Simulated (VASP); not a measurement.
# AlP (F-43m) in VASP: further runs

Runs on AlP. Level: PBE. Tasks: G0W0 quasiparticle levels.

Everything below comes from runs of VASP 6.6.1. Logs are shortened: lines on timing, memory, paths and dates and some standing lists are left out, and cuts for length are marked.

### 1 The structure

It takes space group F-43m (No. 216, cubic). The conventional cell has a = 5.451 Å, b = 5.451 Å, c = 5.451 Å, α = 90.00°, β = 90.00°, γ = 90.00°. P (site symmetry -43m) is surrounded by 4 Al at 2.36 Å. Al (site symmetry -43m) has 4 P at 2.36 Å as nearest neighbours.

### 2 G0W0 quasiparticle levels, PBE

POSCAR

```
AlP
1.0
    0.0000000000      2.7255000000      2.7255000000
    2.7255000000      0.0000000000      2.7255000000
    2.7255000000      2.7255000000      0.0000000000
P Al
1 1
Direct
    0.7500000000      0.7500000000      0.7500000000
    0.0000000000      0.0000000000      0.0000000000
```

INCAR.step1

```
  ALGO = Normal
  EDIFF = 1E-8
  ENCUT = 450
  GGA = PE
  ISMEAR = 0
  LASPH = True
  LCHARG = False
  LREAL = False
  LWAVE = True
  NELM = 100
  PREC = Accurate
  SIGMA = 0.01
```

INCAR.step2

```
  ALGO = Exact
  EDIFF = 1E-8
  ENCUT = 450
  GGA = PE
  ISMEAR = 0
  ISTART = 1
  LASPH = True
  LCHARG = False
  LOPTICS = True
  LREAL = False
  LWAVE = True
  NBANDS = 165
  NELM = 1
  PREC = Accurate
  SIGMA = 0.01
```

INCAR.step3

```
  ALGO = EVGW0
  EDIFF = 1E-8
  ENCUT = 450
  ENCUTGW = 75
  GGA = PE
  ISMEAR = 0
  ISTART = 1
  LASPH = True
  LCHARG = False
  LREAL = False
  LWAVE = False
  NBANDS = 165
  NBANDSGW = 12
  NELMGW = 1
  NOMEGA = 48
  PREC = Accurate
  PRECFOCK = Fast
  SIGMA = 0.01
```

KPOINTS

```
k-points
0
Gamma
  3 3 3
```

Potentials or basis: VASP PAW PBE potentials, release 64 (P_GW, Al_GW).

Command:

```bash
$ cat potpaw_PBE.64/P_GW/POTCAR potpaw_PBE.64/Al_GW/POTCAR > POTCAR
$ cp INCAR.step1 INCAR
$ mpirun -np 1 vasp_std > vasp.out
$ cp INCAR.step2 INCAR
$ mpirun -np 1 vasp_std > vasp.out
$ cp INCAR.step3 INCAR
$ mpirun -np 1 vasp_std > vasp.out
```

OUTCAR:

```text
EDIFF = 1E-8
   ENCUT = 450
   ENCUTGW = 75
   GGA = PE
   ISMEAR = 0
   ISTART = 1
   LASPH = True
   LREAL = False
   NELMGW = 1
   PREC = Accurate
   PRECFOCK = Fast

 Found      4 irreducible k-points:

 Following reciprocal coordinates:
            Coordinates               Weight
  0.000000  0.000000  0.000000      1.000000
  0.333333  0.000000  0.000000      8.000000
  0.333333  0.333333  0.000000      6.000000
 -0.333333  0.333333  0.000000     12.000000
   k-points           NKPTS =      4   k-points in BZ     NKDIM =     27   number of bands    NBANDS=    165
   number of dos      NEDOS =    301   number of ions     NIONS =      2
   total plane-waves  NPLWV =  21952
   dimension x,y,z NGX =    28 NGY =   28 NGZ =   28
   dimension x,y,z NGXF=    56 NGYF=   56 NGZF=   56
   ions per type =               1   1
   NGX,Y,Z   is equivalent  to a cutoff of  12.08, 12.08, 12.08 a.u.
   NGXF,Y,Z  is equivalent  to a cutoff of  24.15, 24.15, 24.15 a.u.
 SYSTEM =  unknown system
   PREC   = accura    normal or accurate (medium, high low for compatibility)
   ISTART =      1    job   : 0-new  1-cont  2-samecut
   ICHARG =      0    charge: 1-file 2-atom 10-const
   ISPIN  =      1    spin polarized calculation?
   LNONCOLLINEAR =      F non collinear calculations
   LSORBIT =      F    spin-orbit coupling
   LASPH  =      T    aspherical Exc in radial PAW
   ENCUT  =  450.0 eV  33.07 Ry    5.75 a.u.   6.67  6.67  6.67*2*pi/ulx,y,z
   NELM   =     60;   NELMIN=  2; NELMDL=  0     # of ELM steps
   EDIFF  = 0.1E-07   stopping-criterion for ELM
   LREAL  =      F    real-space projection
   EDIFFG = 0.1E-06   stopping-criterion for IOM
   NSW    =      0    number of steps for IOM
   IBRION =     -1    ionic relax: 0-MD 1-quasi-New 2-CG
   NFREE  =      0    steps in history (QN), initial steepest desc. (CG)
   ISIF   =      0    stress and relaxation
   ISYM   =      3    0-nonsym 1-usesym 2-fastsym
   POTIM  = 0.5000    time-step for ionic-motion
   TEBEG  =    0.0;   TEEND  =   0.0 temperature during run
   PSTRESS=    0.0 pullay stress
   NELECT =       8.0000    total number of electrons
   NUPDOWN=      -1.0000    fix difference up-down
   EMIN   =  10.00;   EMAX   =-10.00  energy-range for DOS
   EFERMI =   0.00;   METHOD = LEGACY
   ISMEAR =     0;   SIGMA  =   0.01  broadening in eV -4-tet -1-fermi 0-gaus
   EFERMI_NEDOS =   21; number of points for ismear=-14 and -15
   IALGO  =     38    algorithm
   IMIX   =      4    mixing-type and parameters
     AMIX     =   0.40;   BMIX     =  1.00
     AMIX_MAG =   1.60;   BMIX_MAG =  1.00
  volume/ion in A,a.u.               =      20.25       136.63
  Fermi-wavevector in a.u.,A,eV,Ry     =   0.953488  1.801831 12.369596  0.909140
  Thomas-Fermi vector in A             =   2.082148
   LORBIT       =      0    0 simple, 1 ext, 2 COOP (PROOUT), +10 PAW based schemes
   GGA     = PE    functional components
   LHFCALC =     T    Hartree Fock is set to
   PRECFOCK=fast      Normal, Fast or Accurate (Low or Medium for compatibility)
   ENCUT4O =  -1.0   cutoff for four orbital integrals eV
   NKREDX  =     1    reduce k-point grid by
   NKREDY  =     1    reduce k-point grid by
   NKREDZ  =     1    reduce k-point grid by
   AEXX    =    1.0000 exact exchange contribution
   HFSCREEN=    0.0000 screening length (either q_TF or 0.3 A-1)
   HFSCREENC=   0.0000 screening length for correlation (either q_TF or 0.3 A-1)
   ENCUTFOCK=  -1.0 apply spherical cutoff to Coloumb kernel
   IVDW    =     0    specifies the selected vdW correction
   LEPSILON=     F    determine dielectric tensor
   LRPA    =     F    only Hartree local field effects (RPA)
   LRPAFORCE           =     F    calculate RPA forces
   ENCUTGW             =  75.0    cutoff for response function in eV
   ENCUTGWSOFT         =  60.0    soft cutoff for Coulomb kernel in GW response function in eV
   ENCUTLF             =  -1.0    cutoff for local field effects
   NELMGW              =     1    number of iterations in solving QP/BSE equation
   NELMHF              =     1    number of iterations in the inner HF iteration
   NKREDLFX            =     1    NKREDLFY  =   1   NKREDLFZ  =   1
 non-spin polarized calculation
 Gauss-broadening in eV      SIGMA  =   0.01
  energy-cutoff  :      450.00
  volume of cell :       40.49
 maximum number of plane-waves:       893
 NGX is ok and might be reduce to    28
  NGX = 16; NGY = 16; NGZ = 16
   NGX = 13   NGY = 13   NGZ = 13
 maximum number of plane-waves:        64
 NGX is ok and might be reduce to    14

 QP shifts <psi_nk| G(iteration)W_0 |psi_nk>: iteration 1
 for sc-GW calculations column KS-energies equals QP-energies in previous step
 and V_xc(KS)=  KS-energies - (<T + V_ion + V_H > + <T+V_H+V_ion>^1  + <V_x>^1)

 k-point   1 :       0.0000    0.0000    0.0000
  band No.  KS-energies  QP-energies   sigma(KS)   V_xc(KS)     V^pw_x(r,r')   Z            occupation Imag(sigma)

      1      -7.5325      -8.0332     -11.7311     -11.0661     -18.3884       0.7530       2.0000       1.4099
      2       4.0186       3.5343     -12.6165     -11.9873     -14.4720       0.7696       2.0000       0.0830
      3       4.0186       3.5343     -12.6165     -11.9873     -14.4720       0.7696       2.0000       0.0830
      4       4.0186       3.5343     -12.6165     -11.9873     -14.4720       0.7696       2.0000       0.0830
      5       7.3455       7.7166      -9.6466     -10.1275      -5.2000       0.7717       0.0000      -0.0904
      6       8.5126       8.8699      -9.1773      -9.6479      -4.7204       0.7592       0.0000      -0.0942
      7       8.5126       8.8699      -9.1773      -9.6479      -4.7204       0.7592       0.0000      -0.0942
      8       8.5126       8.8699      -9.1773      -9.6479      -4.7204       0.7592       0.0000      -0.0942
      9      12.7747      13.2245      -9.3474      -9.9378      -4.1382       0.7619       0.0000      -0.1671
     10      12.7747      13.2245      -9.3474      -9.9378      -4.1382       0.7619       0.0000      -0.1671
     11      14.2953      14.2294      -7.8063      -7.7231      -2.1975       0.7912       0.0000      -0.4055
     12      16.2347      16.1841      -8.0528      -7.9861      -2.0547       0.7585       0.0000      -0.5896

 k-point   2 :       0.3333    0.0000    0.0000
  band No.  KS-energies  QP-energies   sigma(KS)   V_xc(KS)     V^pw_x(r,r')   Z            occupation Imag(sigma)

      1      -6.4231      -6.7937     -11.9882     -11.4445     -18.3317       0.6815       2.0000       1.0849
      2      -0.3697      -1.0195     -11.3551     -10.4656     -14.3445       0.7305       2.0000       0.1917
      3       3.3930       2.8669     -12.3967     -11.7084     -14.3647       0.7643       2.0000       0.0816
      4       3.3930       2.8669     -12.3967     -11.7084     -14.3647       0.7643       2.0000       0.0816
      5       7.0417       7.3628      -9.2335      -9.6493      -4.9779       0.7722       0.0000      -0.0801
      6       8.9975       9.3179      -9.0237      -9.4455      -4.4446       0.7596       0.0000      -0.1039
      7       8.9975       9.3179      -9.0237      -9.4455      -4.4446       0.7596       0.0000      -0.1039
      8      11.9581      12.1174      -9.2961      -9.5116      -3.9971       0.7397       0.0000      -0.2212
      9      13.0822      13.4173      -9.2855      -9.7322      -3.9048       0.7502       0.0000      -0.2477
     10      13.0822      13.4173      -9.2855      -9.7322      -3.9048       0.7502       0.0000      -0.2477
     11      14.3335      14.3454      -8.2859      -8.3012      -2.6728       0.7788       0.0000      -0.3879
     12      19.3092      19.4684      -8.9409      -9.1573      -2.4778       0.7356       0.0000      -0.7299

 k-point   3 :       0.3333    0.3333    0.0000
  band No.  KS-energies  QP-energies   sigma(KS)   V_xc(KS)     V^pw_x(r,r')   Z            occupation Imag(sigma)

      1      -6.0259      -6.3978     -12.1240     -11.5766     -18.3027       0.6793       2.0000       0.9800
      2      -0.0355      -0.6310     -11.7182     -10.9059     -14.6450       0.7332       2.0000       0.1816
      3       2.2577       1.6528     -11.9393     -11.1367     -14.1656       0.7538       2.0000       0.0948
      4       2.2577       1.6528     -11.9393     -11.1367     -14.1656       0.7538       2.0000       0.0948
      5       6.1650       6.2935      -8.4398      -8.6047      -4.3766       0.7794       0.0000      -0.0780
      6       7.1497       7.3580      -8.6897      -8.9580      -4.4708       0.7760       0.0000      -0.0822
      7      12.4416      12.8506      -9.8622     -10.4213      -4.4706       0.7314       0.0000      -0.2280
      8      12.4416      12.8506      -9.8622     -10.4213      -4.4706       0.7314       0.0000      -0.2280
      9      13.6936      14.0906     -10.1173     -10.6444      -4.5671       0.7531       0.0000      -0.2881
     10      14.8508      15.2675      -9.5460     -10.1043      -3.8651       0.7463       0.0000      -0.3403
     11      18.3876      18.6632      -9.5853      -9.9633      -2.9702       0.7291       0.0000      -0.7510
     12      18.3876      18.6632      -9.5853      -9.9633      -2.9702       0.7291       0.0000      -0.7510

 k-point   4 :      -0.3333    0.3333    0.0000
  band No.  KS-energies  QP-energies   sigma(KS)   V_xc(KS)     V^pw_x(r,r')   Z            occupation Imag(sigma)

      1      -5.3117      -5.6615     -12.5703     -12.0561     -18.5217       0.6801       2.0000       0.8607
      2      -0.9402      -1.5944     -11.3187     -10.4171     -14.5550       0.7257       2.0000       0.2182
      3       0.4339      -0.2468     -11.0745     -10.1583     -13.5865       0.7430       2.0000       0.1379
      4       2.5228       1.9384     -12.0486     -11.2765     -14.1946       0.7570       2.0000       0.0907
      5       6.7839       6.9495      -8.5700      -8.7830      -4.3897       0.7773       0.0000      -0.0818
      6      10.4000      10.7226      -9.6284     -10.0455      -4.9274       0.7737       0.0000      -0.1371
      7      11.5511      11.8947      -9.3679      -9.8324      -4.1493       0.7397       0.0000      -0.2001
      8      11.8214      12.2628     -10.0615     -10.6622      -5.0235       0.7349       0.0000      -0.1728
      9      12.9114      13.2678      -9.3331      -9.8046      -4.0419       0.7557       0.0000      -0.2303
     10      12.9183      13.1280      -9.0479      -9.3301      -3.2712       0.7432       0.0000      -0.3113
     11      19.2473      19.3214      -8.6336      -8.7317      -2.4092       0.7553       0.0000      -0.7128
     12      19.7016      19.7164      -8.6932      -8.7127      -2.3057       0.7601       0.0000      -0.8203
```

Wall time 36 s (1 thread of Intel Xeon Platinum 8259CL at 2.50GHz (Skylake/Cascade Lake), shared host); peak memory 0.25 GiB.

These settings aren't checked as converged: the numbers below hold their error.

What came out:

* Band gap on the k mesh, mean-field level: 2.15 eV, indirect (least direct gap 3.33 eV)
* Quasiparticle gap: 2.76 eV
* Least direct quasiparticle gap: 4.18 eV

Caveat: the k mesh is coarse (spacing up to 0.67 Å⁻¹), so the values aren't converged; bands, screening cutoff and mesh are small and nothing is extrapolated, so the quasiparticle values aren't converged; an odd mesh through Γ misses points on the zone boundary, where band edges often lie.

(Part 1 of 2 ends here.)
